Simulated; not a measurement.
Runs of the program on Si. The structure is hexagonal, space group P6/mmm (No. 191). Conventional cell: a = 2.621 Å, b = 2.621 Å, c = 2.466 Å, α = 90.00°, β = 90.00°, γ = 120.00°. Si (site symmetry 6/mmm) has 8 Si at 2.47 to 2.62 Å as nearest neighbours. This isn't the form of Si at room conditions, which is diamond.

```tsv
task	level	cell	k mesh	cutoff (eV)	screening (1/Å)	share of exact exchange	points for each segment of the path	mesh quality	gap on the mesh (eV)	pressure (GPa)	relaxed volume (Å³/atom)
relaxation of cell and atoms	PBEsol0	relaxed	6 × 6 × 6	420	-	-	-	coarse	-	-	14.76
single point	HSE06 form with a typed share of exact exchange	as given	6 × 6 × 6	420	0.4	0.25	-	coarse	none	-	-
relaxation of cell and atoms	PBEsol	relaxed	12 × 12 × 11	420	-	-	-	not flagged	none	0.0	14.72
band structure	r2SCAN	as given	12 × 12 × 11	500	-	-	14	not flagged	none	(a)	-
band structure	HSE06	as given	6 × 6 × 6	420	-	-	4	coarse	none	-	-
```

Alike in all rows: potentials or basis built-in PAW; no spin polarisation; smearing fermi-dirac 0.05 eV.

Question: Fill in the values left out.

Answer: (a) 1.9.

Caveats: some runs use coarse meshes; the PAW data sets come from PBE, with cores solved anew for the run's functional, which leaves a small shift of forces and pressure; the plane-wave basis is chosen anew once the cell has moved, so the energies of steps on either side of that aren't comparable (some runs).

A k mesh can miss the band edges.

A gap of «none» marks a metal or a gap under the smearing width.

Not every run made on this cell is shown here.

Timing: 5 timed runs behind this took 2.1 to 22 s of wall time each (median 2.9 s), on 2 threads of various AMD EPYC, Arm Neoverse and Intel Xeon processors, plus one NVIDIA H100 GPU for one of the runs. For example: r2SCAN band structure, 2.1 s on 2 threads; HSE06 band structure, 22 s on one NVIDIA H100 GPU, with 2 threads. The times give a sense of scale, and aren't a controlled comparison. The hosts were shared, and the program was a development build.
